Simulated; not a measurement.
# NiO2: tests of the settings

The task, for NiO2: see how the k-point mesh on the displaced cell moves the results.

Program: an electronic-structure code. Level of theory: DFT PBEsol, scalar-relativistic, plane waves, PAW. These are calculated values, not measurements.

4 further runs of the same task are left out: 2 for a broken database entry, 1 that didn't finish, 1 set aside as unsound or not needed. Runs told in other sessions of the task aren't counted.

## Step 1: The starting structure

The structure is monoclinic, space group C2/m (No. 12). Conventional cell: a = 4.875 Å, b = 2.814 Å, c = 4.802 Å, α = 90.00°, β = 109.55°, γ = 90.00°. Ni (site symmetry 2/m) has 6 O at 1.92 to 1.95 Å in its first shell of neighbours. O (site symmetry m) has 3 Ni at 1.92 to 1.95 Å in its first shell of neighbours.

Cell or atoms stand a little off a more symmetric structure (R-3m at a tolerance of 0.3 Å), so results at this geometry aren't those of that ideal crystal.

Coordinates:

```
CELL_PARAMETERS angstrom
2.43770 -1.40705 0.00000
2.43770 1.40705 0.00000
-1.60732 0.00000 4.52531
ATOMIC_POSITIONS crystal
Ni 0.00000 0.00000 0.00000
O 0.73800 0.73800 0.23100
O 0.26200 0.26200 0.76900
```

Source of the structure: the Crystallography Open Database. It is taken as it stands there.

## Step 2: The base input

input.yaml

```yaml
crystal:
  lattice:
    - [2.4377, -1.40705, 0.0]
    - [2.4377, 1.40705, 0.0]
    - [-1.60732, 0.0, 4.52531]
  atoms:
    - { symbol: Ni, position: [0.0, 0.0, 0.0] }
    - { symbol: O, position: [0.738, 0.738, 0.231] }
    - { symbol: O, position: [0.262, 0.262, 0.769] }
basis:
  ecutwfc: 420
kpoints:
  mp_grid: { grid: [12, 12, 6] }
hamiltonian:
  xc: pbesol
scf:
  occupations: { method: gaussian, width: 0.02 }
output:
  forces: true
  stress: true
  eigenvalues: true
  populations: true
```

It was run beforehand and gave: -2307.8478 eV/atom at zero smearing, pressure -17.37 GPa, largest force 2.117 eV/Å, gap on the mesh 0.68 eV, in 7 SCF cycles and 11 s.

The runs on the displaced cell use a copy made earlier, with the atoms moved and the axes strained (about 1 %) at random, so that forces and shear stress do not vanish.

## Step 3: K-point mesh on the displaced cell set to 1×1×1

input.yaml

```yaml
crystal:
  lattice:
    - [2.4482853192, -1.4221296618, -0.0247521763]
    - [2.4265736807, 1.384514466, -0.0016484302]
    - [-1.6316464897, 0.0495537344, 4.5668505524]
  atoms:
    - { symbol: Ni, position: [-0.0104088827, -0.0020777237, 0.0049260514] }
    - { symbol: O, position: [0.7503657836, 0.725167973, 0.2353168525] }
    - { symbol: O, position: [0.2615732865, 0.2600882351, 0.7827104313] }
basis:
  ecutwfc: 420
kpoints:
  mp_grid: { grid: [1, 1, 1] }
hamiltonian:
  xc: pbesol
scf:
  occupations: { method: gaussian, width: 0.02 }
output:
  forces: true
  stress: true
  eigenvalues: true
```

Launch:

```bash
> dft run input.yaml --threads 1 --pin off --max-ram 2560MiB --backend cpu --events-out ev --progress --plain --runs-dir out
```

The session goes on with these runs: K-point mesh on the displaced cell: 4×4×2; K-point mesh on the displaced cell: 6×6×4; K-point mesh on the displaced cell set to 8×8×4.

**Question.** What does this series show?

The runs gave:

| quantity | value |
| --- | --- |
| k-point mesh on the displaced cell: within 10 and 1 meV/atom of 10×10×6 from | 4×4×2; 6×6×4 |

For the k-point mesh on the displaced cell, the energy stays within 1 meV/atom of the reference from 6×6×4 on, at about 0.46 of the reference's time. The reference is only the best run made, not a proven limit. A mesh shows the true gap only if it holds both band edges, so the gap need not fall steadily as the mesh grows. The error changes sign along the series, since a k mesh isn't variational. Forces stay within 0.01 eV/Å of the reference from 6×6×4 on. The listed cell is far from this method's equilibrium (-17.4 GPa, forces up to 2.12 eV/Å), so its values are not those of the relaxed crystal.

No run allows spin polarisation, though the cell holds Ni.

Run times: 5 of the runs behind this (PBEsol single point; inputs of 3 atoms) took 1.4 to 23 s of wall time each (median 10 s), on one thread of Arm Neoverse V1 or Intel Xeon at 2.5 GHz (Skylake/Cascade Lake). The hosts were shared, and the program was a development build.
